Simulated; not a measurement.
**Two runs on YZn**

The cell is the one relaxed in the Materials Project (mp-2516), not relaxed further here; entries there can be hypothetical. The listed cell was then made from it by scaling, straining or moving an atom.

First run: DFT, PBEsol, PAW with the program's default frozen-core files, scalar-relativistic.

Command: `dft run input.yaml --threads 1 --pin off --max-ram 2048MiB --backend cpu --events-out ev --progress --plain --runs-dir out` The run took 7.7 s on 1 thread of Arm Neoverse N1, with other jobs on the host, peak memory 0.38 GiB.

```yaml
crystal:
  lattice:
    - [3.5142205299, 0.0, 0.0]
    - [0.0, 3.5142205299, 0.0]
    - [0.0, 0.0, 3.5142205299]
  atoms:
    - { symbol: "Y", position: [0.0, 0.0, 0.0] }
    - { symbol: Zn, position: [0.5, 0.5, 0.5] }
kpoints:
  mp_grid: { grid: [10, 10, 10] }
scf:
  occupations: { method: fermi_dirac, width: 0.05 }
hamiltonian:
  xc: pbesol
  pseudopotentials: { kind: paw }
output:
  forces: true
  stress: true
  eigenvalues: true
  efg: { contact_densities: true }
  write_density: true
  write_potential: true
  elf: true
  volumetric_format: npy
```

Result: converged; pressure 0.41 GPa; 7 SCF iterations.

Spin polarisation is left out, and whether a magnetic state lies lower isn't shown here.

A second input differs as follows:

```diff
@@ -11,4 +11,5 @@
 scf:
   occupations: { method: fermi_dirac, width: 0.05 }
+  max_iter: 1
 hamiltonian:
   xc: pbesol
@@ -19,7 +20,3 @@
   eigenvalues: true
   efg: { contact_densities: true }
-  write_density: true
-  write_potential: true
-  elf: true
-  volumetric_format: npy
```

Task: What is wrong with it, and what does the program do?

Result: The fault is too few SCF iterations. The run did not converge (1 SCF iterations). The log ends:
```
Non-local potential: Zn, projectors of the file, l = 0: 2, l = 1: 2, l = 2: 3, l = 3: 1
PAW form: soft (Blöchl's): semilocal exchange-correlation on the pseudo side does not see the compensation charge
PAW frozen core: Y, regenerated for the run's functional, and the local potential with it (the file was generated under x = pbe(κ = 0.804, μ = 0.2195149727645171), c = pbe(β = 0.06672455060314922))
PAW frozen core: Zn, regenerated for the run's functional, and the local potential with it (the file was generated under x = pbe(κ = 0.804, μ = 0.2195149727645171), c = pbe(β = 0.06672455060314922))
PAW one-centre angular grid: Y, 590 points (default); XC on 64 Gauss nodes
PAW one-centre angular grid: Zn, 590 points (default); XC on 64 Gauss nodes
Initial density: superposition of atomic densities (neutral atoms: chi_scale 0, normalization atom), corrected by the library's trained network
Initial wavefunctions: pseudopotential atomic-orbital guess
Functional: x = pbesol(κ = 0.804, μ = 0.12345679012345678), c = pbesol(β = 0.046)
SCF iter   1: F=—  HF=-7076.703971 eV  |F-HF|=—  |Δ(HF+E_count)|=         —  Δρ=3.93e-3  dr2=4.57e-3  ethr=1.77e-3  ⟨swp⟩=4.0  Hψ=9084  notcnv=0
preconditioner: auto → none  [metal: Δε(μ)=0.020 eV  Ē_g=13.093 eV  σ=0.050 eV  W_gap=0.10  n_scr=6 (ndim 8)  ℏωp=25.8 eV  f_vac=0.000  D(μ)=2.93/eV (n_scr^D=26)  sad-step TF]
Error: did not converge after 1 iterations: dr2 = 4.57e-3 (threshold 1.00e-7), under the density mixer `msr1`, which `scf.mixing.algorithm: auto` chose by the deck's other keys (type `scf.mixing.algorithm: msr1` to keep it); raise `scf.max_iter`, which need not help a stalled SCF, or adjust the mixing (`scf.mixing`) or, under a smearing, its width (`scf.occupations.width`, in either direction: another width is another result); this SCF holds its density and magnetisation to the symmetry operations that it keeps, and cannot end on a state that breaks one of them: if the state sought breaks one, re-run with `crystal.symmetry.detect: false`, without `crystal.symmetry.time_reversal: true`, on a non-collinear deck whose state breaks time reversal, with `crystal.symmetry.time_reversal: false` beside it (there exact exchange or a DFT+U term alone can polarise the run; a magnetic state wants starting moments), where the deck allows it (that run may end on another state, and need not converge either); this run sums exchange and correlation on more points than the dense box has (`basis.xc_grid`), where a deck that converges on the dense box may not converge: try another level (where the key is left out runs that use forces, runs that use the stress, dielectric runs by a finite field, finite-displacement phonons, runs of phonons.displacement_patterns under a GGA or a meta-GGA, phonons by method: dfpt, dielectric runs by the response, runs on support functions, runs on PAW files under a meta-GGA or a hybrid on one, runs at kind: all_electron or under a hybrid on a GGA, runs under a text's formulas of a gradient, and runs on PAW files that evaluate rPW86 or Becke's exchange or LYP's correlation can take a finer level, which can go by the root key accuracy; a number is taken as typed), or, where it is served, `1`, the dense box, on which forces and the stress change with where the atoms sit on the grid; a lower level also moves a field's Born charges, by the response (dielectric, § Limitations, in the input reference) or by a finite field; under a meta-GGA, try another mixer (`scf.mixing.algorithm: anderson` or `broyden`); mind that the stability of the state on which such a run converges can go unchecked at the default of `scf.lower_state_search`; see `basis.xc_grid`, Limitations — the other mixer that `auto` picks from is left to try (`scf.mixing.algorithm: broyden`); it can need more iterations, either can converge an SCF that the other leaves open, and the two can end on different states; the input reference at `scf.mixing.algorithm` says more, and from which start to try it
```
